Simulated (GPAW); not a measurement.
Runs of GPAW 26.7.0 on MnS. It takes space group Fm-3m (No. 225, cubic). Conventional cell: a = 5.209 Å, b = 5.209 Å, c = 5.209 Å, α = 90.00°, β = 90.00°, γ = 90.00°. Mn (site symmetry m-3m) has 6 S at 2.60 Å as nearest neighbours. S (site symmetry m-3m) is surrounded by 6 Mn at 2.60 Å. 

```csv
task,level,potentials or basis,cell,optimizer,fmax,max steps,target pressure,convergence,gap on the mesh (eV),pressure (GPa),moment (μB),relaxed volume (Å³/atom)
relaxation of cell and atoms,revPBE+D4,"the program's PAW data sets (release 1.2.1) made for this functional, pw",relaxed to -1 GPa,BFGS,0.05 eV/Å,40,-1 GPa,density=1e-05 forces=0.0001,none,-1.1,4.29,-
relaxation of cell and atoms,RPBE+D4,"the program's PAW data sets (release 1.2.1) made for this functional, pw",relaxed,BFGS,0.02 eV/Å,100,-,density=1e-05 forces=0.0001,none,-0.1,(c),15.16
relaxation of cell and atoms,revPBE+D3(BJ),"the program's PAW data sets (release 1.2.1) made for this functional, pw",relaxed,BFGS,0.01 eV/Å,60,-,density=1e-05 forces=0.0001,none,0.0,4.38,15.82
band structure,r2SCAN,"GPAW PAW data sets (gpaw-data 1.2.1), pw",as given,-,-,-,-,-,-,0.9,(b),-
relaxation of cell and atoms,RPBE+D3(BJ),"the program's PAW data sets (release 1.2.1) made for this functional, pw",relaxed,BFGS,0.05 eV/Å,40,-,density=1e-05 forces=0.0001,none,0.3,3.75,(a)
```

Alike in all rows: spin collinear, ferromagnetic start; k mesh 9 × 9 × 9; cutoff (eV) 600; smearing fermi-dirac 0.05 eV.

**Question.** Estimate the missing entries.

**Answer.** (a) 13.54; (b) 4.97; (c) 4.16.

Caveats: a cell with one magnetic atom can't hold antiferromagnetic order, which such compounds often take; semilocal functionals often make such compounds metallic where correlation or magnetic order opens a gap, which also shifts bond lengths; each step starts from the last one's moments, so a moment once lost doesn't come back (some runs); the real-space grid changes only in steps as the cell moves (some runs); pairwise dispersion overbinds metals, which lowers pressure and volume (some runs); the volume moved by -14 % from the deposited cell, more than functionals usually miss (some runs); the volume moved by -10 % from the deposited cell, more than functionals usually miss (some runs).

A gap of «none» marks a metal or a gap under the smearing width.

Runs at the PBE level aren't shown here.

Wall times with 2 atoms in the input: RPBE+D3(BJ) cell relaxation, 2.6 min; revPBE+D4 cell relaxation, 4.7 min; r2SCAN band structure, 4.9 min; RPBE+D4 cell relaxation, 5.1 min; revPBE+D3(BJ) cell relaxation, 13 min. They ran on one thread of Arm Neoverse V1. Each time covers all that its run computed. The hosts were shared with other jobs, which can slow a run.
